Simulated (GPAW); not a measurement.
The system is SnPt3.

```
Pt Sn
1.0
     4.00000    0.00000    0.00000
     0.00000    4.00000    0.00000
     0.00000    0.00000    4.00000
Pt Sn
3 1
Direct
  0.50000 0.50000 0.00000
  0.50000 0.00000 0.50000
  0.00000 0.50000 0.50000
  0.00000 0.00000 0.00000
```

- Program: GPAW 26.7.0
- Task: relaxation of cell and atoms
- Functional: PBEsol
- Dispersion: D3(BJ)+ATM
- Potentials or basis: PAW data sets generated in the run's folder for this functional
- Cutoff: 600 eV
- Basis: pw
- k mesh: 6 × 6 × 6
- Occupations: fermi-dirac, width 0.05 eV
- Spin: no spin polarisation

At the start: pressure -4.5 GPa; volume 16.00 Å³/atom.

Q: How do energy, volume and symmetry change on relaxing?

A: Over 3 steps the energy falls by 4.4 meV/atom and the volume is 15.69 Å³/atom (-2.0 %); space group Pm-3m (No. 221, to 0.05 Å).

The path:
| step | energy change (eV) | largest force (eV/Å) | pressure (GPa) | volume (Å³) |
| --- | --- | --- | --- | --- |
| 1 | 0.0000 | 0.0000 | -4.54 | 64.00 |
| 2 | -0.0077 | 0.0000 | -3.44 | 63.69 |
| 3 | -0.0177 | 0.0000 | 0.12 | 62.74 |

Final structure:
```
Pt Sn
1.0
     3.97366    0.00000    0.00000
     0.00000    3.97366    0.00000
     0.00000    0.00000    3.97366
Pt Sn
3 1
Direct
  0.50000 0.50000 0.00000
  0.50000 0.00000 0.50000
  0.00000 0.50000 0.50000
  0.00000 0.00000 0.00000
```

Caveat: the real-space grid changes only in steps as the cell moves; pairwise dispersion overbinds metals, which lowers pressure and volume.

Time and hardware: the GPAW run behind this (4 atoms in its input) took 62 s on one thread of AMD EPYC 9R45 (Zen 5). The host was shared with other jobs, which can slow a run.
